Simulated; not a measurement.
**NbIr: a nudged elastic band by PAW and LAPW**

Aim: the energy along a path in NbIr (atoms 1 slide by one cell vector a), by PAW and LAPW. All periodic images move together. Both runs start alike, so that frozen cores can be judged against all electrons.

Program: an electronic-structure code. Level of theory: DFT PBE, scalar-relativistic. These are calculated values, not measurements.

## (1) Starting point

The cell holds 2 atoms (IrNb): a = 2.878 Å, b = 2.878 Å, c = 3.874 Å, α = 90.00°, β = 90.00°, γ = 90.00°.

As a file:

```xyz
2
Lattice="2.8782 0.0000 0.0000 0.0000 2.8782 0.0000 0.0000 0.0000 3.8742" Properties=species:S:1:pos:R:3 pbc="T T T"
Nb    1.4391    1.4391    1.9371
Ir    0.0000    0.0000    0.0000
```

The cell is one relaxed in the Materials Project, used as it stands.

## (2) PAW on the default files

The input, input.yaml:

```yaml
crystal:
  lattice:
    - [2.878226032, 0.0, 0.0]
    - [0.0, 2.878226032, 0.0]
    - [0.0, 0.0, 3.87415123]
  atoms:
    - { symbol: Nb, position: [0.5, 0.5, 0.5] }
    - { symbol: Ir, position: [0.0, 0.0, 0.0] }
kpoints:
  mp_grid: { grid: [8, 8, 6] }
scf:
  occupations: { method: fermi_dirac, width: 0.05 }
hamiltonian:
  xc: pbe
  pseudopotentials: { kind: paw }
output:
  forces: true
neb:
  images: 5
  f_tol: 0.05
  max_iterations: 40
  relax_end_points: true
  final_atoms:
    - { symbol: Nb, position: [1.5, 0.5, 0.5] }
    - { symbol: Ir, position: [0.0, 0.0, 0.0] }
```

Command:

```sh
dft run input.yaml --threads 4 --pin off --max-ram 4096MiB --backend cpu --events-out ev --progress --plain --runs-dir out
```

The log of the run, cut to the lines that bear on the results:

```text
Warning: neb: disabling space-group detection — the band's intermediate images generally break the endpoint symmetry, so no spatial operation reduces the k-mesh or symmetrises the density, except that a semilocal band can use its path's symmetry ahead of convergence; time reversal is [...]
Warning: between the path's two end points as given, atom 0 moves 2.878 Å, but a periodic copy of its final position lies 0.000 Å from its initial position (atoms with a nearer copy: 1). The path is placed between the positions as given. If the final geometry was wrapped back into the [...]
Pseudopotentials: kind: paw
Pseudopotential: Nb, paw, valence charge 13, recommended cutoff 420 eV (normal)
Pseudopotential: Ir, paw, valence charge 17, recommended cutoff 420 eV (normal)
Functional definition: PBE
[...]
parallel-image band execution: 4 concurrent image workers
NEB image 0
Crystal: 2 atoms, lattice volume = 32.094 Å³
Basis set: ecut = 420 eV, 633 PW (Γ), exchange–correlation on 40×40×54 points (8 copies of the dense FFT grid, shifted against one another)
Bands: 19, of which v1, the nominal top of the filled ones, is band 15 counted from 1 (14 counted from 0)
Symmetry: 1 space group operations
k-points: 196 of 384 (time reversal used)
[...]
SCF iter   1: F=—  HF=-16488.667479 eV  |F-HF|=—  |Δ(HF+E_count)|=         —  Δρ=6.96e-3  dr2=1.90e-2  ethr=1.77e-3  ⟨swp⟩=4.3  Hψ=14949  notcnv=0
[...]
NSCF: frozen V_eff on 196 k-points
NEB image 6
[...]
SCF iter   3: F=—  HF=-16488.666734 eV  |F-HF|=—  |Δ(HF+E_count)|=   8.24e-4  Δρ=4.31e-4  dr2=6.74e-5  ethr=2.74e-5  ⟨swp⟩=1.8  Hψ=4136  notcnv=0
[...]
NSCF: frozen V_eff on 196 k-points
[...]
NEB image 0, for its relaxation
[...]
NEB image 0, for its relaxation
[...]
NEB image 0, for its relaxation
[...]
NEB image 0, for its relaxation
[...]
NEB image 0, for its relaxation
[...]
NEB image 0
[...]
NSCF: frozen V_eff on 196 k-points
NEB end point (image 0): relaxed in 52 SCF iterations, 0.000000 eV lower, largest move of an atom 0.000 Å; tested for a saddle point, 0 escaped on the way
NEB image 6, for its relaxation
[...]
NEB image 6, for its relaxation
[...]
NEB image 6, for its relaxation
[...]
NEB image 6, for its relaxation
[...]
NEB image 6, for its relaxation
[...]
NEB image 6, for its relaxation
[...]
NEB image 6, for its relaxation
[...]
NEB image 6, for its relaxation
[...]
NEB image 6
[...]
NSCF: frozen V_eff on 196 k-points
NEB end point (image 6): relaxed in 52 SCF iterations, 0.000000 eV lower, largest move of an atom 0.000 Å; tested for a saddle point, 0 escaped on the way
NEB image 1
Symmetry: 4 space group operations
[...]
NEB image 2
[...]
NEB image 3
[...]
NEB image 4
[...]
NEB image 5
[...]
NEB iter   1: max|band force component| = 1.934e-7 eV/Å  barrier→ = 2.8313 eV  barrier← = 2.8313 eV  CI = image 3  Δτ_max = 0.0000 Å  (54 SCF iters)
NEB image 1
[...]
NEB image 2
[...]
[...]
```

## (3) The log goes on: atoms 1 slide by one cell vector a

Output, continued, cut to the lines that bear on the results:

```text
[...]
NEB image 3
[...]
NEB image 4
[...]
NEB image 5
[...]
NEB image 1
NSCF: frozen V_eff on 196 k-points
NEB image 2
NSCF: frozen V_eff on 196 k-points
NEB image 4
NSCF: frozen V_eff on 196 k-points
NEB image 5
NSCF: frozen V_eff on 196 k-points
NEB image 3
NSCF: frozen V_eff on 196 k-points
[...]
NEB image 3, as the band closes
[...]
NEB point 1 about image 3
[...]
NEB point 2 about image 3
[...]
NEB point 3 about image 3
[...]
NEB point 4 about image 3
[...]
NEB point 5 about image 3
[...]
  climbing image's point = a first-order saddle point (lowest curvatures found: -20.17 and 24.71 eV/Å²)
  energies are F+E_penalty+E_count in eV, relative to image 0
  image     s (Å)  Δ vs image 0  max|band force component| (eV/Å)
      0    0.0000      0.000000                                 —
      1    0.3392      0.541967                          1.047e-9
      2    0.6784      2.031014                         1.461e-10
  *   3    1.0176      2.831291                          2.436e-9
      4    1.3568      2.031014                          3.308e-9
      5    1.6960      0.541967                          1.289e-9
      6    2.0352      0.000000                                 —
  saddle-point geometry (image 3):
  cell:  # Å, volume = 32.0942 Å³
    - [2.878226032, 0.0, 0.0]
    - [0.0, 2.878226032, 0.0]
    - [0.0, 0.0, 3.87415123]
  atoms:
    - { symbol: Nb, position: [1.0, 0.5, 0.49999999999999994] }
    - { symbol: Ir, position: [0.0, 0.0, 0.0] }
```

It took 3.5 min on 4 threads of Arm Neoverse N1, shared host; peak memory 1.2 GiB.

## (4) The band, image by image

The 5 inner images lie between the fixed ends 0 and 6. Energy is taken from image 0, and the path length is the program's own coordinate along the band.

| image | path (Å) | energy (eV) | Nb1 x y z (Å) | Ir2 x y z (Å) | band force (eV/Å) |
| --- | --- | --- | --- | --- | --- |
| 0 | 0.000 | 0.0000 | 1.44 1.44 1.94 | 0.00 0.00 0.00 | - |
| 1 | 0.339 | 0.5420 | 1.92 1.44 1.94 | 0.00 0.00 0.00 | 0.000 |
| 2 | 0.678 | 2.0310 | 2.40 1.44 1.94 | 0.00 0.00 0.00 | 0.000 |
| 3* | 1.018 | 2.8313 | 2.88 1.44 1.94 | 0.00 0.00 0.00 | 0.000 |
| 4 | 1.357 | 2.0310 | 3.36 1.44 1.94 | 0.00 0.00 0.00 | 0.000 |
| 5 | 1.696 | 0.5420 | 3.84 1.44 1.94 | 0.00 0.00 0.00 | 0.000 |
| 6 | 2.035 | 0.0000 | 4.32 1.44 1.94 | 0.00 0.00 0.00 | - |

The star marks the climbing image.

image, energy (eV) and a bar:
```
        0      0.000 
        1      0.542 ######
        2      2.031 ######################
        3      2.831 ##############################
        4      2.031 ######################
        5      0.542 ######
        6      0.000
```

The band as a trajectory file:

```xyz
2
Lattice="2.878 0.000 0.000 0.000 2.878 0.000 0.000 0.000 3.874" Properties=species:S:1:pos:R:3 pbc="T T T" image=0 dE=0.0000
Nb    1.439    1.439    1.937
Ir    0.000    0.000    0.000
2
Lattice="2.878 0.000 0.000 0.000 2.878 0.000 0.000 0.000 3.874" Properties=species:S:1:pos:R:3 pbc="T T T" image=1 dE=0.5420
Nb    1.919    1.439    1.937
Ir    0.000    0.000    0.000
2
Lattice="2.878 0.000 0.000 0.000 2.878 0.000 0.000 0.000 3.874" Properties=species:S:1:pos:R:3 pbc="T T T" image=2 dE=2.0310
Nb    2.399    1.439    1.937
Ir    0.000    0.000    0.000
2
Lattice="2.878 0.000 0.000 0.000 2.878 0.000 0.000 0.000 3.874" Properties=species:S:1:pos:R:3 pbc="T T T" image=3 dE=2.8313
Nb    2.878    1.439    1.937
Ir    0.000    0.000    0.000
2
Lattice="2.878 0.000 0.000 0.000 2.878 0.000 0.000 0.000 3.874" Properties=species:S:1:pos:R:3 pbc="T T T" image=4 dE=2.0310
Nb    3.358    1.439    1.937
Ir    0.000    0.000    0.000
2
Lattice="2.878 0.000 0.000 0.000 2.878 0.000 0.000 0.000 3.874" Properties=species:S:1:pos:R:3 pbc="T T T" image=5 dE=0.5420
Nb    3.838    1.439    1.937
Ir    0.000    0.000    0.000
2
Lattice="2.878 0.000 0.000 0.000 2.878 0.000 0.000 0.000 3.874" Properties=species:S:1:pos:R:3 pbc="T T T" image=6 dE=0.0000
Nb    4.317    1.439    1.937
Ir    0.000    0.000    0.000
```

## (5) LAPW, all electrons

input.yaml, as its differences from that of step 2:

```diff
@@ -14,3 +14,3 @@
   xc: pbe
-  pseudopotentials: { kind: paw }
+  pseudopotentials: { kind: all_electron, lapw: { basis_error: 0.001 } }
 output:
```

Command:

```sh
dft run input.yaml --threads 4 --pin off --max-ram 4096MiB --backend cpu --events-out ev --progress --plain --runs-dir out
```

The log of the run, cut to the lines that bear on the results:

```text
Warning: neb: disabling space-group detection — the band's intermediate images generally break the endpoint symmetry, so no spatial operation reduces the k-mesh or symmetrises the density, except that a semilocal band can use its path's symmetry ahead of convergence; time reversal is [...]
Warning: between the path's two end points as given, atom 0 moves 2.878 Å, but a periodic copy of its final position lies 0.000 Å from its initial position (atoms with a nearer copy: 1). The path is placed between the positions as given. If the final geometry was wrapped back into the [...]
LAPW: plane waves up to 8.328 Å⁻¹, error target 1.0e-3 eV per atom; small_component_spin mean_spin; Nb in spheres of 1.329 Å, 29 of its electrons in bands, Dirac shells []; Ir in spheres of 1.396 Å, 41 of its electrons in bands, Dirac shells []
[...]
Pseudopotentials: kind: all_electron
Pseudopotential: Nb, LAPW, valence charge 29, Koelling and Harmon's equation, gaussian nucleus
Pseudopotential: Ir, LAPW, valence charge 41, Koelling and Harmon's equation, gaussian nucleus
[... 1 set-up line as earlier in the session ...]
[...]
parallel-image band execution: 4 concurrent image workers
[...]
NEB image 4
NEB image 4
[...]
NEB image 5
[...]
NEB image 1
NSCF: frozen V_eff on 196 k-points
NEB image 2
NSCF: frozen V_eff on 196 k-points
NEB image 4
NSCF: frozen V_eff on 196 k-points
NEB image 5
NSCF: frozen V_eff on 196 k-points
NEB image 3
NSCF: frozen V_eff on 196 k-points
[...]
NEB image 3, as the band closes
[...]
NEB point 1 about image 3
[...]
NEB point 2 about image 3
[...]
NEB point 3 about image 3
the walk goes on from step 1 on a new basis, cutoff 390.5 eV. Why: the LAPW basis doesn't serve this geometry: the muffin-tin spheres of Nb and Ir overlap: the atoms stand 2.336 Å apart, and the radii add up to 2.341 Å
parallel-image band execution: 4 concurrent image workers
NEB end point (image 0): relaxed in 65 SCF iterations, 0.000000 eV lower, largest move of an atom 0.000 Å; tested for a saddle point, 0 escaped on the way
NEB end point (image 6): relaxed in 65 SCF iterations, 0.000000 eV lower, largest move of an atom 0.000 Å; tested for a saddle point, 0 escaped on the way
NEB image 0
[...]
the basis was enlarged: its passes take 7.1 MiB over the memory plan, 4 of 4 planned eigensolver slots
[...]
[...]
```

## (6) The output, continued: atoms 1 slide by one cell vector a, LAPW in place of PAW files

Output, continued, cut to the lines that bear on the results:

```text
[...]
NSCF: frozen V_eff on 196 k-points
the basis was enlarged: its passes take 7.2 MiB over the memory plan, 4 of 4 planned eigensolver slots
NEB image 6
[...]
the basis was enlarged: its passes take 7.1 MiB over the memory plan, 4 of 4 planned eigensolver slots
[...]
NSCF: frozen V_eff on 196 k-points
the basis was enlarged: its passes take 7.2 MiB over the memory plan, 4 of 4 planned eigensolver slots
NEB end point (image 0): max|allowed force component| = 9.485e-8 eV/Å (the criterion of neb.relax_end_points is 1.000e-2)
NEB end point (image 6): max|allowed force component| = 9.485e-8 eV/Å (the criterion of neb.relax_end_points is 1.000e-2)
NEB image 1
[...]
the basis was enlarged: its passes take 7.4 MiB over the memory plan, 4 of 4 planned eigensolver slots
[...]
NEB image 2
[...]
  climbing image's point = a first-order saddle point (lowest curvatures found: -20.18 and 24.71 eV/Å²)
  energies are F+E_penalty+E_count in eV, relative to image 0
  image     s (Å)  Δ vs image 0  max|band force component| (eV/Å)
      0    0.0000      0.000000                                 —
      1    0.3392      0.542067                          1.778e-7
      2    0.6784      2.030700                          1.507e-7
  *   3    1.0176      2.830632                         3.194e-13
      4    1.3568      2.030700                          1.503e-7
      5    1.6960      0.542067                          1.787e-7
      6    2.0352      0.000000                                 —
  saddle-point geometry (image 3):
  cell:  # Å, volume = 32.0942 Å³
    - [2.878226032, 0.0, 0.0]
    - [0.0, 2.878226032, 0.0]
    - [0.0, 0.0, 3.87415123]
  atoms:
    - { symbol: Nb, position: [1.0, 0.5, 0.49999999999999994] }
    - { symbol: Ir, position: [0.0, 0.0, 0.0] }
```

It took 84 min on 4 threads of Arm Neoverse N1, shared host; peak memory 2 GiB.

## (7) What the band shows

The 5 inner images lie between the fixed ends 0 and 6. Energy is taken from image 0, and the path length is the program's own coordinate along the band.

| image | path (Å) | energy (eV) | Nb1 x y z (Å) | Ir2 x y z (Å) | band force (eV/Å) |
| --- | --- | --- | --- | --- | --- |
| 0 | 0.000 | 0.0000 | 1.44 1.44 1.94 | 0.00 0.00 0.00 | - |
| 1 | 0.339 | 0.5421 | 1.92 1.44 1.94 | 0.00 0.00 0.00 | 0.000 |
| 2 | 0.678 | 2.0307 | 2.40 1.44 1.94 | 0.00 0.00 0.00 | 0.000 |
| 3* | 1.018 | 2.8306 | 2.88 1.44 1.94 | 0.00 0.00 0.00 | 0.000 |
| 4 | 1.357 | 2.0307 | 3.36 1.44 1.94 | 0.00 0.00 0.00 | 0.000 |
| 5 | 1.696 | 0.5421 | 3.84 1.44 1.94 | 0.00 0.00 0.00 | 0.000 |
| 6 | 2.035 | 0.0000 | 4.32 1.44 1.94 | 0.00 0.00 0.00 | - |

The star marks the climbing image.

image, energy (eV) and a bar:
```
        0      0.000 
        1      0.542 ######
        2      2.031 ######################
        3      2.831 ##############################
        4      2.031 ######################
        5      0.542 ######
        6      0.000
```

## (8) Results

| quantity | value |
| --- | --- |
| PAW: barrier forwards | 2.831 eV |
| PAW: barrier backwards | 2.831 eV |
| PAW: second end relative to first | 0.000 eV |
| PAW: highest image | 3 of 0 to 6, climbing |
| PAW: band iterations | 2 |
| LAPW: barrier forwards | 2.831 eV |
| LAPW: barrier backwards | 2.831 eV |
| LAPW: second end relative to first | 0.000 eV |
| LAPW: highest image | 3 of 0 to 6, climbing |
| LAPW: band iterations | 2 |

**Reading.** PAW: Along this path the system climbs 2.83 eV from the first end (110 kT at 300 K). The two ends lie within 1 meV of each other. One curvature at the top is negative and the next is not: a first-order saddle point. LAPW: The top lies 2.83 eV above the first end, or 109 kT at room temperature. The program found one negative curvature at the climbing image, so it is a first-order saddle. The highest points differ by 1 meV between the methods. Since every periodic image moves, this is not the barrier of a lone defect. LAPW took about 24 times as long as PAW (84 min against 3.5 min, on a shared host and with the outputs that each input asks for).
